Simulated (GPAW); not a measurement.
Crystal: Ag.

```
CELL_PARAMETERS angstrom
-1.65565 1.65565 1.65565
1.65565 -1.65565 1.65565
1.65565 1.65565 -1.65565
ATOMIC_POSITIONS crystal
Ag 0.00000 0.00000 0.00000
```

This isn't the form of Ag at room conditions, which is fcc.

* Program: GPAW 26.7.0
* Task: relaxation of cell and atoms
* Functional: PBEsol
* Dispersion: D3(BJ)+ATM
* Potentials or basis: PAW data sets generated in the run's folder for this functional
* Cutoff: 600 eV
* Basis: pw
* k mesh: 11 × 11 × 11
* Occupations: fermi-dirac, width 0.05 eV
* Spin: no spin polarisation

At the start: pressure -11.0 GPa; volume 18.15 Å³/atom.

How do energy, volume and symmetry change on relaxing?

Over 4 steps the energy falls by 74.3 meV/atom and the volume is 16.24 Å³/atom (-10.5 %); space group Im-3m (No. 229, to 0.05 Å).

Step by step:
| step | energy change (eV) | largest force (eV/Å) | pressure (GPa) | volume (Å³) |
| --- | --- | --- | --- | --- |
| 1 | 0.0000 | 0.0000 | -10.95 | 18.15 |
| 2 | -0.0525 | 0.0000 | -6.69 | 17.21 |
| 3 | -0.0730 | 0.0000 | 1.86 | 16.00 |
| 4 | -0.0743 | 0.0000 | -0.19 | 16.24 |

Final structure:
```
Ag
1.0
    -1.59535    1.59535    1.59535
     1.59535   -1.59535    1.59535
     1.59535    1.59535   -1.59535
Ag
1
Direct
  0.00000 0.00000 0.00000
```

Caveat: the real-space grid changes only in steps as the cell moves; pairwise dispersion overbinds metals, which lowers pressure and volume.

Cost: the GPAW run behind this took 35 s of wall time on one thread of Arm Neoverse V2. The host was shared with other jobs.
